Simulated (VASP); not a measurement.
# CdF2 (Fm-3m) in VASP: a series of runs, part 2 of 2

VASP 6.6.1. Earlier steps stand in the parts before.

## 5. Equation of state, PBEsol, 13.30 Å³/atom (volume scaled by 1.02)

The input, INCAR:

```
SYSTEM = CdF2
  ALGO = Normal
  EDIFF = 1E-7
  ENCUT = 520
  GGA = PS
  ISIF = 2
  ISMEAR = -1
  LASPH = .True.
  LCHARG = .False.
  LREAL = .False.
  LWAVE = .False.
  NBANDS = 20
  NELM = 100
  PREC = Accurate
  SIGMA = 0.05
```

The input, KPOINTS:

```
k-points
0
Gamma
  9 9 9
  0 0 0
```

The input, POSCAR:

```
CdF2
1.0
    0.0000000000      2.7118415796      2.7118415796
    2.7118415796      0.0000000000      2.7118415796
    2.7118415796      2.7118415796      0.0000000000
Cd F
1 2
Direct
    0.0000000000      0.0000000000      0.0000000000
    0.7500000000      0.7500000000      0.7500000000
    0.2500000000      0.2500000000      0.2500000000
```

Run with:

```sh
cat potpaw_PBE.64/Cd/POTCAR potpaw_PBE.64/F/POTCAR > POTCAR
mpirun -np 1 vasp_std > vasp.out
```

It took 14 s on 1 thread of Intel Xeon 6975P-C (Granite Rapids), shared host; peak memory 0.17 GiB.

The run converged. Its results:

```
Free energy            : -11.5921 eV
Pressure               : -1.6 GPa
Band gap on the k mesh : 2.87 eV, indirect (least direct gap 3.35 eV)
```

Caveat: the PAW data sets were made with another functional, which shifts forces and pressure a little; an odd mesh through Γ misses points on the zone boundary, where band edges often lie.

## 6. Equation of state, PBEsol, 13.56 Å³/atom (volume scaled by 1.04)

INCAR is that of step 5.

KPOINTS is that of step 5.

The input, POSCAR:

```
CdF2
1.0
    0.0000000000      2.7294514339      2.7294514339
    2.7294514339      0.0000000000      2.7294514339
    2.7294514339      2.7294514339      0.0000000000
Cd F
1 2
Direct
    0.0000000000      0.0000000000      0.0000000000
    0.7500000000      0.7500000000      0.7500000000
    0.2500000000      0.2500000000      0.2500000000
```

Potentials or basis: VASP PAW PBE potentials, release 64 (Cd, F).

Run with:

```sh
cat potpaw_PBE.64/Cd/POTCAR potpaw_PBE.64/F/POTCAR > POTCAR
mpirun -np 1 vasp_std > vasp.out
```

Wall time 14 s (1 thread of Intel Xeon 6975P-C (Granite Rapids), shared host); peak memory 0.17 GiB.

The run converged. Its results:

- Free energy: -11.5813 eV
- Pressure: -3.5 GPa
- Band gap on the k mesh: 2.80 eV, indirect (least direct gap 3.31 eV)

Caveat: the PAW data sets were made with another functional, which shifts forces and pressure a little; an odd mesh through Γ misses points on the zone boundary, where band edges often lie.

## 7. Equation of state, PBEsol, 13.82 Å³/atom (volume scaled by 1.06)

INCAR is that of step 6.

KPOINTS is that of step 6.

The input, POSCAR:

```
CdF2
1.0
    0.0000000000      2.7468369436      2.7468369436
    2.7468369436      0.0000000000      2.7468369436
    2.7468369436      2.7468369436      0.0000000000
Cd F
1 2
Direct
    0.0000000000      0.0000000000      0.0000000000
    0.7500000000      0.7500000000      0.7500000000
    0.2500000000      0.2500000000      0.2500000000
```

Run with:

```sh
cat potpaw_PBE.64/Cd/POTCAR potpaw_PBE.64/F/POTCAR > POTCAR
mpirun -np 1 vasp_std > vasp.out
```

Run time: 14 s. Hardware: 1 thread of Intel Xeon 6975P-C (Granite Rapids), shared host; peak memory 0.18 GiB.

Results (log left out):

```
Free energy            : -11.5618 eV
Pressure               : -5.1 GPa
Band gap on the k mesh : 2.74 eV, indirect (least direct gap 3.27 eV)
```

Caveat: the PAW data sets were made with another functional, which shifts forces and pressure a little; an odd mesh through Γ misses points on the zone boundary, where band edges often lie.

## 8. Equation of state, PBEsol

Potentials or basis: VASP PAW PBE potentials, release 64 (Cd, F).

This step only gathers the single runs of the series.

Results:

```
Equilibrium volume                      : 13.14 Å³/atom
Bulk modulus                            : 108 GPa
Pressure derivative of the bulk modulus : 4.9
```

Energy against volume, from the lowest point:
| volume (Å³/atom) | energy (meV/atom) |
| --- | --- |
| 12.253 | 22.86 |
| 12.513 | 10.78 |
| 12.774 | 3.30 |
| 13.035 | 0.00 |
| 13.295 | 0.31 |
| 13.556 | 3.90 |
| 13.817 | 10.41 |

Caveat: the PAW data sets were made with another functional, which shifts forces and pressure a little. Zero-point motion and thermal expansion aren't in these numbers.

## 9. Equation of state, PBE, 12.25 Å³/atom (volume scaled by 0.94)

The input, INCAR:

```
  PREC = Accurate
  ENCUT = 520
  EDIFF = 1E-7
  ISMEAR = -1
  SIGMA = 0.05
  LREAL = False
  LASPH = True
  NELM = 80
  ALGO = Normal
  ISIF = 2
  LWAVE = False
  LCHARG = False
  GGA = PE
  NBANDS = 20
```

The input, KPOINTS:

```
regular mesh
0
Gamma
  9 9 9
```

The input, POSCAR:

```
CdF2
1.0
    0.0000000000      2.6390049769      2.6390049769
    2.6390049769      0.0000000000      2.6390049769
    2.6390049769      2.6390049769      0.0000000000
Cd F
1 2
Direct
    0.0000000000      0.0000000000      0.0000000000
    0.7500000000      0.7500000000      0.7500000000
    0.2500000000      0.2500000000      0.2500000000
```

Potentials or basis: VASP PAW PBE potentials, release 64 (Cd, F).

Run with:

```sh
cat potpaw_PBE.64/Cd/POTCAR potpaw_PBE.64/F/POTCAR > POTCAR
mpirun -np 1 vasp_std > vasp.out
```

Run time: 16 s. Hardware: 1 thread of Intel Xeon Platinum 8559C (Emerald Rapids), shared host; peak memory 0.16 GiB.

The run converged. Its results:

```yaml
Free_energy: -10.7025 eV
Pressure: 15.0 GPa
Band_gap_on_the_k_mesh: 3.32 eV, indirect (least direct gap 3.70 eV)
```

Caveat: an odd mesh through Γ misses points on the zone boundary, where band edges often lie.

## 10. Equation of state, PBE, 12.51 Å³/atom (volume scaled by 0.96)

The input, INCAR:

```
SYSTEM = CdF2
PREC = Accurate
ENCUT = 520
EDIFF = 1E-7
ISMEAR = -1
SIGMA = 0.05
LREAL = .False.
LASPH = .True.
NELM = 80
ALGO = Normal
ISIF = 2
LWAVE = .False.
LCHARG = .False.
GGA = PE
NBANDS = 20
```

The input, KPOINTS:

```
Automatic mesh
0
Gamma
  9 9 9
  0 0 0
```

The input, POSCAR:

```
CdF2
1.0
    0.0000000000      2.6575901313      2.6575901313
    2.6575901313      0.0000000000      2.6575901313
    2.6575901313      2.6575901313      0.0000000000
Cd F
1 2
Direct
    0.0000000000      0.0000000000      0.0000000000
    0.7500000000      0.7500000000      0.7500000000
    0.2500000000      0.2500000000      0.2500000000
```

Run with:

```sh
cat potpaw_PBE.64/Cd/POTCAR potpaw_PBE.64/F/POTCAR > POTCAR
mpirun -np 1 vasp_std > vasp.out
```

Run time: 16 s. Hardware: 1 thread of Intel Xeon Platinum 8559C (Emerald Rapids), shared host; peak memory 0.16 GiB.

The run converged. Its results:

| Item | Value |
| --- | --- |
| Free energy | -10.7694 eV |
| Pressure | 11.7 GPa |
| Band gap on the k mesh | 3.24 eV, indirect (least direct gap 3.66 eV) |

Caveat: an odd mesh through Γ misses points on the zone boundary, where band edges often lie.

## 11. Equation of state, PBE, 12.77 Å³/atom (volume scaled by 0.98)

The input, INCAR:

```
SYSTEM = CdF2
ALGO = Normal
EDIFF = 1E-7
ENCUT = 520
GGA = PE
ISIF = 2
ISMEAR = -1
LASPH = .TRUE.
LCHARG = .FALSE.
LREAL = .FALSE.
LWAVE = .FALSE.
NBANDS = 20
NELM = 80
PREC = Accurate
SIGMA = 0.05
```

The input, KPOINTS:

```
k-points
0
G
  9 9 9
  0 0 0
```

The input, POSCAR:

```
CdF2
1.0
    0.0000000000      2.6759189183      2.6759189183
    2.6759189183      0.0000000000      2.6759189183
    2.6759189183      2.6759189183      0.0000000000
Cd F
1 2
Direct
    0.0000000000      0.0000000000      0.0000000000
    0.7500000000      0.7500000000      0.7500000000
    0.2500000000      0.2500000000      0.2500000000
```

Run with:

```sh
cat potpaw_PBE.64/Cd/POTCAR potpaw_PBE.64/F/POTCAR > POTCAR
mpirun -np 1 vasp_std > vasp.out
```

Wall time 16 s (1 thread of Intel Xeon Platinum 8559C (Emerald Rapids), shared host); peak memory 0.16 GiB.

Results (log left out):

| Item | Value |
| --- | --- |
| Free energy | -10.8212 eV |
| Pressure | 8.8 GPa |
| Band gap on the k mesh | 3.17 eV, indirect (least direct gap 3.61 eV) |

Caveat: an odd mesh through Γ misses points on the zone boundary, where band edges often lie.

## 12. Equation of state, PBE, 13.30 Å³/atom (volume scaled by 1.02)

The input, INCAR:

```
SYSTEM = CdF2
PREC = Accurate ; ENCUT = 520
EDIFF = 1E-7 ; ISMEAR = -1
SIGMA = 0.05 ; LREAL = .FALSE.
LASPH = .TRUE. ; NELM = 60
ALGO = Normal ; ISIF = 2
LWAVE = .FALSE. ; LCHARG = .FALSE.
GGA = PE ; NBANDS = 20
```

The input, KPOINTS:

```
regular mesh
0
G
  9 9 9
  0 0 0
```

The input, POSCAR:

```
CdF2
1.0
    0.0000000000      2.7118415796      2.7118415796
    2.7118415796      0.0000000000      2.7118415796
    2.7118415796      2.7118415796      0.0000000000
Cd F
1 2
Direct
    0.0000000000      0.0000000000      0.0000000000
    0.7500000000      0.7500000000      0.7500000000
    0.2500000000      0.2500000000      0.2500000000
```

Potentials or basis: VASP PAW PBE potentials, release 64 (Cd, F).

Run with:

```sh
cat potpaw_PBE.64/Cd/POTCAR potpaw_PBE.64/F/POTCAR > POTCAR
mpirun -np 1 vasp_std > vasp.out
```

Wall time 20 s (1 thread of Intel Xeon Platinum 8559C (Emerald Rapids), shared host); peak memory 0.17 GiB.

Results (log left out):

* Free energy: -10.8854 eV
* Pressure: 3.9 GPa
* Band gap on the k mesh: 3.03 eV, indirect (least direct gap 3.52 eV)

Caveat: an odd mesh through Γ misses points on the zone boundary, where band edges often lie.

## 13. Equation of state, PBE, 13.56 Å³/atom (volume scaled by 1.04)

The input, INCAR:

```
  PREC = Accurate
  ENCUT = 520
  EDIFF = 1E-7
  ISMEAR = -1
  SIGMA = 0.05
  LREAL = False
  LASPH = True
  NELM = 80
  ALGO = Normal
  ISIF = 2
  LWAVE = False
  LCHARG = False
  GGA = PE
  NBANDS = 20
```

The input, KPOINTS:

```
Automatic mesh
0
Gamma
  9 9 9
```

The input, POSCAR:

```
CdF2
1.0
    0.0000000000      2.7294514339      2.7294514339
    2.7294514339      0.0000000000      2.7294514339
    2.7294514339      2.7294514339      0.0000000000
Cd F
1 2
Direct
    0.0000000000      0.0000000000      0.0000000000
    0.7500000000      0.7500000000      0.7500000000
    0.2500000000      0.2500000000      0.2500000000
```

Run with:

```sh
cat potpaw_PBE.64/Cd/POTCAR potpaw_PBE.64/F/POTCAR > POTCAR
mpirun -np 1 vasp_std > vasp.out
```

It took 24 s on 1 thread of Intel Xeon Platinum 8559C (Emerald Rapids), shared host; peak memory 0.17 GiB.

It converged, with:

```yaml
Free_energy: -10.9007 eV
Pressure: 1.8 GPa
Band_gap_on_the_k_mesh: 2.96 eV, indirect (least direct gap 3.47 eV)
```

Caveat: an odd mesh through Γ misses points on the zone boundary, where band edges often lie.

## 14. Equation of state, PBE, 13.82 Å³/atom (volume scaled by 1.06)

The input, INCAR:

```
ALGO = Normal ; EDIFF = 1E-7
ENCUT = 520 ; GGA = PE
ISIF = 2 ; ISMEAR = -1
LASPH = T ; LCHARG = F
LREAL = F ; LWAVE = F
NBANDS = 20 ; NELM = 60
PREC = Accurate ; SIGMA = 0.05
```

The input, KPOINTS:

```
k-points
0
Gamma
  9 9 9
```

The input, POSCAR:

```
CdF2
1.0
    0.0000000000      2.7468369436      2.7468369436
    2.7468369436      0.0000000000      2.7468369436
    2.7468369436      2.7468369436      0.0000000000
Cd F
1 2
Direct
    0.0000000000      0.0000000000      0.0000000000
    0.7500000000      0.7500000000      0.7500000000
    0.2500000000      0.2500000000      0.2500000000
```

Run with:

```sh
cat potpaw_PBE.64/Cd/POTCAR potpaw_PBE.64/F/POTCAR > POTCAR
mpirun -np 1 vasp_std > vasp.out
```

Run time: 21 s. Hardware: 1 thread of Intel Xeon Platinum 8559C (Emerald Rapids), shared host; peak memory 0.18 GiB.

Results (log left out):

| Property | Result |
| --- | --- |
| Free energy | -10.9061 eV |
| Pressure | -0.1 GPa |
| Band gap on the k mesh | 2.89 eV, indirect (least direct gap 3.43 eV) |

Caveat: an odd mesh through Γ misses points on the zone boundary, where band edges often lie.

## 15. Equation of state, PBE

Potentials or basis: VASP PAW PBE potentials, release 64 (Cd, F).

No new run: the results of the series are fitted here.

Results:

```yaml
Equilibrium_volume: "13.85 Å³/atom (rough: see the caveat)"
Bulk_modulus: 94 GPa (rough)
```

Energy against volume, from the lowest point:
| volume (Å³/atom) | energy (meV/atom) |
| --- | --- |
| 12.253 | 67.86 |
| 12.513 | 45.56 |
| 12.774 | 28.29 |
| 13.035 | 15.59 |
| 13.295 | 6.89 |
| 13.556 | 1.81 |
| 13.817 | 0.00 |

Caveat: the minimum lies near or beyond the end of the volumes run.
